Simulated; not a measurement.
**AgAu under changes of volume**

One of the cells (17.522 Å³/atom); the others are scaled copies at fixed shape and fractional positions:

```xyz
2
Lattice="2.9352 0.0000 0.0000 -1.4676 2.5419 0.0000 0.0000 0.0000 4.6969" Properties=species:S:1:pos:R:3 pbc="T T T"
Au    1.4676    0.8473    0.0000
Ag    0.0000    0.0000    2.3485
```

The cell comes from a database or a generator and needn't be the stable form of this composition.

```yaml
Program: an electronic-structure code
Functional: r2SCAN
Potentials_or_basis: all-electron LAPW, scalar-relativistic
Cutoff: 242 eV (chosen from the basis error)
Basis_error_allowed: 0.001 eV/atom
k_mesh: 10 × 10 × 6
Occupations: fermi-dirac, width 0.05 eV
Spin: no spin polarisation
```

```csv
volume (Å³/atom),energy over the lowest point (meV/atom),pressure (GPa)
16.470,25.66,8.7
16.821,?,?
17.171,2.12,2.3
17.522,0.00,-0.3
17.872,3.26,-2.6
18.223,11.22,-4.6
18.573,23.25,-6.4
```

What does the run at 16.821 Å³/atom give?

Energy over the lowest point 10.39 meV/atom; pressure 5.3 GPa.

Worked out: A Birch-Murnaghan fit of order 3 (a polynomial in V^(-2/3)) to the other rows has its minimum at 17.48 Å³/atom with B0 = V·E''(V) = 124 GPa and B' = 5.7 at fixed shape and positions, which overstates the stiffness. It gives 10.36 meV/atom at 16.821 Å³/atom, against the run's 10.39, and -dE/dV = 5.3 GPa, against 5.3.

Energies are extrapolated to zero smearing.

Run times: 7 timed runs behind this (r2SCAN single point; inputs of 2 atoms) took 47 to 73 s of wall time each (median 52 s), on one thread of Intel Xeon at 2.7 GHz. Launch command: `dft run input.yaml --threads 1 --pin off --max-ram 3072MiB --backend cpu --events-out ev --progress --plain --runs-dir out`. The hosts were shared, so the times are rough. The program was a development build.
